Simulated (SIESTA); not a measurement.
The system is AlP.

```
P Al
1.0
     3.86348    0.00000    0.00000
    -1.93174    3.34587    0.00000
     0.00000    0.00000    6.34144
P Al
2 2
Direct
  0.66667 0.33333 0.87493
  0.33333 0.66667 0.37493
  0.66667 0.33333 0.50007
  0.33333 0.66667 0.00007
```

Measurements of this composition are mostly on another form, of space group No. 216.

Program: SIESTA 5.4.2. Alike in all runs: no spin polarisation; cell as given; k mesh 8 × 8 × 4; smearing fermi-dirac 0.05 eV; grid cutoff 500 Ry; energy shift 0.003 Ry.

Q: Order these runs on this cell by their pressure, lowest first.
A. level LDA; potentials or basis PseudoDojo 0.4 standard (LDA files), DZP (energy shift 0.003 Ry)
B. level PBE; potentials or basis PseudoDojo 0.4 standard (PBE files), DZP (energy shift 0.003 Ry)
C. level PBEsol; potentials or basis PseudoDojo 0.4 standard (PBEsol files), DZP (energy shift 0.003 Ry)

A: A (-1.2 GPa), C (0.8 GPa), B (2.5 GPa).

Caveats: the basis of atomic orbitals isn't converged, which shifts pressures, moduli and gaps.

Wall-clock times with 4 atoms in the input: LDA band structure, 60 s on one thread of Arm Neoverse V2; PBEsol band structure, 61 s on one thread of Arm Neoverse V2; PBE single point, 75 s on one thread of Arm Neoverse V1. This isn't a like-for-like benchmark. The hosts were shared with other jobs.
